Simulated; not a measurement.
# Sr2CuO3 (Immm): single point with PBEsol

Aim: the single point of Sr2CuO3 with PBEsol.

Everything below comes from runs of the program. Logs are shortened: lines on timing, memory, paths and dates and some standing lists are left out, and cuts for length are marked.

### Step 1. The crystal as given

The structure is orthorhombic, space group Immm (No. 71). Conventional cell: a = 3.485 Å, b = 3.912 Å, c = 12.688 Å, α = 90.00°, β = 90.00°, γ = 90.00°. Sr (site symmetry mm2) has 7 O at 2.52 to 2.62 Å as nearest neighbours. Around Cu (site symmetry mmm) lie 4 O at 1.95 to 1.96 Å. Around O (site symmetry mmm) lie 2 Cu at 1.96 Å. O (site symmetry mm2) has 1 Cu at 1.95 Å as nearest neighbours.

### Step 2. Single point, PBEsol

Contents of input.yaml:

```yaml
crystal:
  lattice:
    - [-1.7425, 1.956, 6.344]
    - [1.7425, -1.956, 6.344]
    - [1.7425, 1.956, -6.344]
  atoms:
    - { symbol: Sr, position: [0.8524, 0.3524, 0.5] }
    - { symbol: Sr, position: [0.1476, 0.6476, 0.5] }
    - { symbol: Cu, position: [0.5, 0.0, 0.5] }
    - { symbol: O, position: [0.0, 0.0, 0.0] }
    - { symbol: O, position: [0.654, 0.154, 0.5] }
    - { symbol: O, position: [0.346, 0.846, 0.5] }
kpoints:
  mp_grid: { grid: [6, 6, 6] }
scf:
  occupations: { method: fermi_dirac, width: 0.03 }
hamiltonian:
  xc: pbesol
  pseudopotentials: { kind: all_electron, lapw: { basis_error: 0.002 } }
output:
  forces: true
  stress: true
  eigenvalues: true
```

Potentials or basis: all-electron LAPW, scalar-relativistic.

On the command line:

```bash
> dft run input.yaml --threads 4 --pin off --max-ram 12288MiB --backend cpu --events-out ev --progress --plain --runs-dir out
```

Output:

```text
Warning: RAYON_NUM_THREADS=4 ignored (pool sized by the plan → 4); use --threads N
LAPW: plane waves up to 10.308 Å⁻¹, error target 2.0e-3 eV per atom; small_component_spin mean_spin; O in spheres of 0.875 Å, 8 of its electrons in bands, Dirac shells []; Cu in spheres of 1.079 Å, 19 of its electrons in bands, Dirac shells []; Sr in spheres of 1.079 Å, 28 of its electrons in bands, Dirac shells [] (how accurate: hamiltonian.pseudopotentials.lapw.basis_error, Limitations)
Engine: dft, x86_64-unknown-linux-gnu
Pseudopotentials: kind: all_electron
Pseudopotential: Sr, LAPW, valence charge 28, lapw/all_electron/scalar/gaussian/Sr, Koelling and Harmon's equation, gaussian nucleus
Pseudopotential: Cu, LAPW, valence charge 19, lapw/all_electron/scalar/gaussian/Cu, Koelling and Harmon's equation, gaussian nucleus
Pseudopotential: O, LAPW, valence charge 8, lapw/all_electron/scalar/gaussian/O, Koelling and Harmon's equation, gaussian nucleus
Functional definition: PBEsol
  exchange = pbesol_x
  correlation = pbesol_c
Crystal: 6 atoms, lattice volume = 86.490 Å³
Basis set: ecut = 404.83356658112785 eV, 1611 PW (Γ), FFT grids on a1+a3, a2+a3, a3, exchange–correlation at level 2
Bands: 60, of which v1, the nominal top of the filled ones, is band 50 counted from 1 (49 counted from 0)
Symmetry: 8 space group operations
Space group: Immm (ITA 71), of the structure as read, at distance tolerance 4.4e-5 Å
k-points: 46 of 216
Non-local potential: Sr, projectors of the file, none
Non-local potential: Cu, projectors of the file, none
Non-local potential: O, projectors of the file, none
Initial density: superposition of atomic densities (chi_scale 0.1, normalization cell, long waves kept (reshape's long-wave potential 0.28 eV rms))
Initial wavefunctions: plane waves of lowest kinetic energy (no species holds an atomic orbital)
Functional: x = pbesol(κ = 0.804, μ = 0.12345679012345678), c = pbesol(β = 0.046)
iter 1 solved again at ethr=2.60e-2 eV; its pass at ethr=1.00e-1 eV (dr2=2.57e1 eV) is discarded
SCF iter   1: F=—  HF=-224071.997279 eV  |F-HF|=—  |Δ(HF+E_count)|=         —  Δρ=1.42e-1  dr2=2.57e1  ethr=2.60e-2  ⟨swp⟩=2.0  Hψ=16949  notcnv=0
preconditioner: auto → Kerker (q_TF=auto, 2.790 Å⁻¹)  [metal: Δε(μ)=0.010 eV  Ē_g=14.648 eV  σ=0.030 eV  W_gap=0.08  n_scr=32 (ndim 8)  ℏωp=26.8 eV  f_vac=0.000  D(μ)=4.54/eV (n_scr^D=42)]
SCF iter   2: F=—  HF=-224078.860691 eV  |F-HF|=—  |Δ(HF+E_count)|=    6.86e0  Δρ=6.81e-2  dr2=4.13e0  ethr=2.60e-2  ⟨swp⟩=3.0  Hψ=7801  notcnv=0
SCF iter   3: F=—  HF=-224063.942478 eV  |F-HF|=—  |Δ(HF+E_count)|=    1.49e1  Δρ=3.36e-2  dr2=1.57e0  ethr=4.17e-3  ⟨swp⟩=3.0  Hψ=8896  notcnv=0
SCF iter   4: F=—  HF=-224063.539684 eV  |F-HF|=—  |Δ(HF+E_count)|=   4.03e-1  Δρ=3.37e-2  dr2=1.76e0  ethr=1.59e-3  ⟨swp⟩=3.0  Hψ=8650  notcnv=0
SCF iter   5: F=—  HF=-224062.982568 eV  |F-HF|=—  |Δ(HF+E_count)|=         —  Δρ=1.88e-2  dr2=6.05e-1  ethr=1.59e-3  ⟨swp⟩=2.1  Hψ=7412  notcnv=0
the basis was enlarged: its passes take 3.9 MiB over the memory plan, 4 of 4 planned eigensolver slots
iter 6 solved again at ethr=5.57e-5 eV; its pass at ethr=6.11e-4 eV (dr2=5.51e-2 eV) is discarded
SCF iter   6: F=—  HF=-224062.841427 eV  |F-HF|=—  |Δ(HF+E_count)|=   1.41e-1  Δρ=5.66e-3  dr2=5.50e-2  ethr=5.57e-5  ⟨swp⟩=2.0  Hψ=13885  notcnv=0
SCF iter   7: F=—  HF=-224062.827998 eV  |F-HF|=—  |Δ(HF+E_count)|=   1.34e-2  Δρ=2.98e-3  dr2=2.24e-2  ethr=5.55e-5  ⟨swp⟩=2.0  Hψ=8367  notcnv=0
SCF iter   8: F=—  HF=-224062.823997 eV  |F-HF|=—  |Δ(HF+E_count)|=   4.00e-3  Δρ=1.67e-3  dr2=7.73e-3  ethr=2.26e-5  ⟨swp⟩=2.0  Hψ=8101  notcnv=0
SCF iter   9: F=—  HF=-224062.821926 eV  |F-HF|=—  |Δ(HF+E_count)|=   2.07e-3  Δρ=6.68e-4  dr2=1.61e-3  ethr=7.81e-6  ⟨swp⟩=2.2  Hψ=8167  notcnv=0
SCF iter  10: F=—  HF=-224062.821592 eV  |F-HF|=—  |Δ(HF+E_count)|=   3.34e-4  Δρ=3.11e-4  dr2=3.22e-4  ethr=1.63e-6  ⟨swp⟩=2.0  Hψ=7922  notcnv=0
SCF iter  11: F=—  HF=-224062.821581 eV  |F-HF|=—  |Δ(HF+E_count)|=   1.08e-5  Δρ=1.25e-4  dr2=5.65e-5  ethr=3.26e-7  ⟨swp⟩=2.4  Hψ=7920  notcnv=0
SCF iter  12: F=—  HF=-224062.821571 eV  |F-HF|=—  |Δ(HF+E_count)|=   9.90e-6  Δρ=5.18e-5  dr2=7.09e-6  ethr=5.71e-8  ⟨swp⟩=2.8  Hψ=7957  notcnv=0
SCF iter  13: F=—  HF=-224062.821570 eV  |F-HF|=—  |Δ(HF+E_count)|=   3.88e-7  Δρ=4.83e-5  dr2=5.08e-6  ethr=7.16e-9  ⟨swp⟩=2.5  Hψ=7924  notcnv=0
SCF iter  14: F=—  HF=-224062.821569 eV  |F-HF|=—  |Δ(HF+E_count)|=   1.55e-6  Δρ=2.01e-5  dr2=1.01e-6  ethr=5.13e-9  ⟨swp⟩=2.0  Hψ=7891  notcnv=0
SCF iter  15: F=—  HF=-224062.821569 eV  |F-HF|=—  |Δ(HF+E_count)|=   1.45e-7  Δρ=1.09e-5  dr2=1.29e-7  ethr=1.02e-9  ⟨swp⟩=2.6  Hψ=7938  notcnv=0
SCF iter  16: F=-224062.821569 eV  HF=-224062.821569 eV  |F-HF|=3.14e-9  |Δ(HF+E_count)|=   1.05e-7  Δρ=3.27e-6  dr2=1.58e-8  ethr=1.30e-10  ⟨swp⟩=2.9  Hψ=7990  notcnv=0
SCF 1 converged in 16 iterations: F = -224062.821569 eV  dr2 = 1.58e-8
SCF converged after 16 iterations
Free energy (F): -224062.821569 eV
Harris-Foulkes:  -224062.821569 eV  (|F-HF|=3.14e-9)
Internal energy: -224062.821568 eV  (E = F + TS)
E sigma→0 (E₀):  -224062.821568 eV
Entropy (-TS):   -0.000001 eV (-0.000 meV/atom)
Fermi energy:    11.359690 eV
--- Per-component energies (eV) ---
  E_band       = -9741.243870
  E_kinetic    = 229930.178278
  E_xc         = -8104.763547
  E_electrostatic = -445888.236299  (all electrons and nuclei)
  E_smearing   = -0.000001  (= −TS)
  E_closure    = 0.000000  (closes the sum)
  E_atoms      = -224026.220097  (free atoms, spherical and without spin; not in F)
  Σ components = -224062.821569   (vs F -224062.821569, Δ=0.00e0)
  Basis errors (estimates in eV, not in F): energy 7.3e-4 per atom: plane waves 6.7e-4 (4.0e-4 summed), levels above the bands 5.5e-119, relativity 1.4e-7, radial functions 6.3e-5, core shells 6.7e-9; eigenvalues (radial functions only) 6.6e-6; not estimated: angular momenta, meshes, grids; target (lapw.basis_error) 2.0e-3; muffin-tin radii O 0.875 Å, Cu 1.079 Å, Sr 1.079 Å
--- Forces (eV/Å), atoms counted from 1 ---
  atom   1  Sr     0.00000000     0.00000000     0.16556004
  atom   2  Sr     0.00000000    -0.00000000    -0.16556004
  atom   3  Cu     0.00000000     0.00000000    -0.00000000
  atom   4  O      0.00000000     0.00000000     0.00000000
  atom   5  O      0.00000000     0.00000000    -0.04322517
  atom   6  O      0.00000000     0.00000000     0.04322517
  max |Σ_I F_I| component: 1.97e-31 eV/Å
--- Stress (GPa, compression-positive) ---
       -0.859722      -0.000000       0.000000
       -0.000000      -1.549675      -0.000000
        0.000000      -0.000000      -3.854581
  P = ⅓ Tr σ = -2.0880 GPa (-20.880 kbar)
--- Band table (eV; the first three rows and the last of 46) ---
  k-point 0: bands = ["-492.3793", "-492.0329", "-492.0329", "-314.2663", "-314.2663", "-236.8690", "-236.8690", "-236.8670", "-236.8670", "-236.8662", "-236.8662", "-109.0693", "-109.0693", "-109.0673", "-109.0673", "-109.0667", "-109.0667", "-109.0664", "-109.0664", "-109.0638", "-109.0638", "-101.2224", "-58.8202", "-58.8149", "-58.6004", "-22.2843", "-22.1828", "-7.0372", "-6.0971", "-5.8929", "-4.3855", "-4.2067", "-4.0914", "-3.9914", "-3.9400", "-3.7682", "6.5365", "6.9195", "7.3929", "7.8250", "8.0116", "8.0916", "8.3837", "8.5234", "9.3103", "9.4911", "9.6601", "9.8428", "9.9233", "10.0464", "12.9447", "14.4093", "15.1013", "16.8748", "16.8913", "17.3762", "17.9638", "18.4265", "18.5352", "18.9997"]
  k-point 1: bands = ["-492.3793", "-492.0329", "-492.0329", "-314.2663", "-314.2663", "-236.8690", "-236.8690", "-236.8670", "-236.8670", "-236.8662", "-236.8662", "-109.0693", "-109.0693", "-109.0673", "-109.0673", "-109.0667", "-109.0666", "-109.0664", "-109.0664", "-109.0638", "-109.0638", "-101.2224", "-58.8202", "-58.8149", "-58.6006", "-22.2493", "-22.1689", "-6.9618", "-6.3395", "-6.1960", "-4.3901", "-4.2883", "-4.0903", "-3.7610", "-3.7356", "-3.6986", "6.1182", "6.5743", "6.9222", "7.6384", "7.7997", "7.9694", "8.2296", "8.5841", "9.1937", "9.4080", "9.5404", "9.6064", "9.8170", "10.8416", "13.7891", "15.2511", "16.0134", "16.8242", "17.3572", "17.7055", "18.0292", "18.7020", "18.9970", "19.6928"]
  k-point 2: bands = ["-492.3793", "-492.0329", "-492.0329", "-314.2663", "-314.2663", "-236.8690", "-236.8690", "-236.8670", "-236.8670", "-236.8662", "-236.8662", "-109.0693", "-109.0693", "-109.0673", "-109.0673", "-109.0667", "-109.0667", "-109.0664", "-109.0664", "-109.0638", "-109.0638", "-101.2223", "-58.8203", "-58.8148", "-58.6010", "-22.1805", "-22.1429", "-6.8658", "-6.2601", "-6.2056", "-4.6797", "-4.4274", "-4.1645", "-3.9761", "-3.8533", "-3.7666", "5.3152", "6.4660", "6.7359", "7.1813", "7.6513", "8.1484", "8.3090", "8.6902", "9.2587", "9.4041", "9.6592", "9.6656", "9.9721", "11.8271", "13.6413", "15.7179", "16.3388", "17.5971", "18.1022", "18.4161", "18.4380", "19.4058", "20.0797", "20.3288"]
  k-point 45: bands = ["-492.3793", "-492.0329", "-492.0329", "-314.2663", "-314.2663", "-236.8690", "-236.8690", "-236.8670", "-236.8670", "-236.8662", "-236.8662", "-109.0693", "-109.0693", "-109.0673", "-109.0673", "-109.0667", "-109.0666", "-109.0664", "-109.0664", "-109.0638", "-109.0638", "-101.2224", "-58.8202", "-58.8149", "-58.6004", "-22.2636", "-22.2040", "-7.1667", "-5.9926", "-5.6384", "-4.4138", "-4.3280", "-4.1765", "-4.1361", "-3.9442", "-3.6418", "6.5455", "6.9565", "7.7550", "7.7968", "7.9922", "8.0734", "8.4124", "8.5237", "8.6742", "9.3381", "9.4205", "9.9297", "10.0505", "10.1742", "13.5857", "15.1215", "15.1511", "16.1845", "16.4918", "16.9131", "18.4912", "18.6010", "19.3944", "19.4095"]
```

Run time: 2.5 min. Hardware: 4 threads of AMD EPYC (Zen 3), shared host; peak memory 0.97 GiB.

Results:

```yaml
Free_energy: -224062.8216 eV
Pressure: -2.1 GPa
Largest_force: 0.166 eV/Å
```

Forces on the atoms (eV/Å):
```
Sr   0.000  0.000  0.166
Sr   0.000  0.000 -0.166
Cu   0.000  0.000  0.000
O    0.000  0.000  0.000
O    0.000  0.000 -0.043
O    0.000  0.000  0.043
```

Levels at points of the mesh, in eV from the Fermi level:
```csv
k point,band 47,band 48,band 49,band 50,band 51,band 52,band 53,band 54
"(0.00, 0.00, 0.00)",-1.70,-1.52,-1.44,-1.31,1.59,3.05,3.74,5.52
"(0.00, 0.00, -0.50)",-1.44,-1.42,-1.24,0.86,1.09,4.26,4.82,6.30
"(0.00, -0.50, 0.00)",-2.00,-1.88,-1.88,-1.10,3.41,5.22,5.36,6.03
"(0.00, -0.50, -0.50)",-1.59,-1.31,-1.25,0.75,4.43,4.71,5.06,5.17
"(-0.50, -0.50, -0.50)",-1.94,-1.43,-1.31,-1.19,2.23,3.76,3.79,4.82
```

Caveat: the k mesh is coarse (spacing up to 0.40 Å⁻¹), so the values aren't converged; the k mesh is thin for a metal, which can move the energy by tens of meV per atom; the run has no spin polarisation.
